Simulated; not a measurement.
## LiBeH4NF4, one structure, two calculations

Cell: a computed structure from the Materials Project (it need not be an observed phase), taken as it stands.

```cif
data_LiBeH4NF4
_symmetry_space_group_name_H-M 'Pca2_1'
_symmetry_Int_Tables_number 29
_cell_length_a 9.5717
_cell_length_b 5.0864
_cell_length_c 9.0766
_cell_angle_alpha 90.000
_cell_angle_beta 90.000
_cell_angle_gamma 90.000
loop_
_atom_site_label
_atom_site_type_symbol
_atom_site_symmetry_multiplicity
_atom_site_Wyckoff_symbol
_atom_site_fract_x
_atom_site_fract_y
_atom_site_fract_z
Li Li 4 a 0.8920 0.0473 0.3291
Be Be 4 a 0.5999 0.0559 0.1933
H9 H 4 a 0.8050 0.6335 0.5221
H13 H 4 a 0.7318 0.3328 0.4985
H17 H 4 a 0.6641 0.6001 0.4112
H21 H 4 a 0.6492 0.5736 0.5963
N N 4 a 0.7129 0.5314 0.5069
F29 F 4 a 0.6223 0.9878 0.0270
F33 F 4 a 0.9651 0.7699 0.2127
F37 F 4 a 0.5682 0.7956 0.2816
F41 F 4 a 0.7316 0.1936 0.2553
```

One atom of each set is listed.

First run. Method: Kohn–Sham DFT, PBE, plane waves and PAW, scalar-relativistic, 420 eV cutoff, Γ-centred 2×4×3 k-points, Fermi–Dirac smearing 0.02 eV.

```
site  V_zz (10²¹ V/m²)     η
  Li              0.11  0.68
  Be            -0.082  0.04
  H9              2.98  0.01
 H13              3.13  0.04
 H17              2.51  0.03
 H21              2.74  0.03
   N             -0.70  0.86
 F29              5.86  0.47
 F33              6.03  0.52
 F37              5.57  0.57
 F41              6.08  0.12
```

Second run. The same atoms and settings, except that the functional is r2SCAN and the cutoff is 500 eV.

Task: What does the second run give?

Result: 

| site | V_zz | η | change of V_zz |
| --- | --- | --- | --- |
| Li | 0.11 | 0.77 | 0.00 |
| Be | -0.078 | 0.09 | 0.00 |
| H9 | 2.91 | 0.01 | -0.07 |
| H13 | 3.06 | 0.04 | -0.07 |
| H17 | 2.43 | 0.03 | -0.08 |
| H21 | 2.67 | 0.03 | -0.07 |
| N | -0.73 | 0.82 | -0.03 |
| F29 | 5.76 | 0.43 | -0.10 |
| F33 | 5.84 | 0.50 | -0.19 |
| F37 | 5.34 | 0.57 | -0.23 |
| F41 | 5.96 | 0.13 | -0.12 |

The largest change of V_zz is on F37, from 5.57 to 5.34. In per cent, |V_zz| changes by -3 to -2 on H, +3 on N, -4 to -2 on F (all sites that start above 0.5).

With these PAW files V_zz is typically within 2 to 3 % of all-electron values, but misses above 10 % occur on Li. The lattice is static: at room temperature ammonium may turn and average the couplings of its hydrogen.
For the second run: The largest force is 0.5 eV/Å, so the atoms aren't at the calculated equilibrium and relaxing them would move these values.

Of two timed runs behind this (inputs of 44 atoms), the shorter needed 1.9 min of wall time and the longer 3.6 min, on one thread of Arm Neoverse V1. Launch command: `dft run input.yaml --threads 1 --pin off --max-ram 2560MiB --backend cpu --events-out ev --progress --plain --runs-dir out`. The hosts were shared, so the times are rough. The program was a development build.
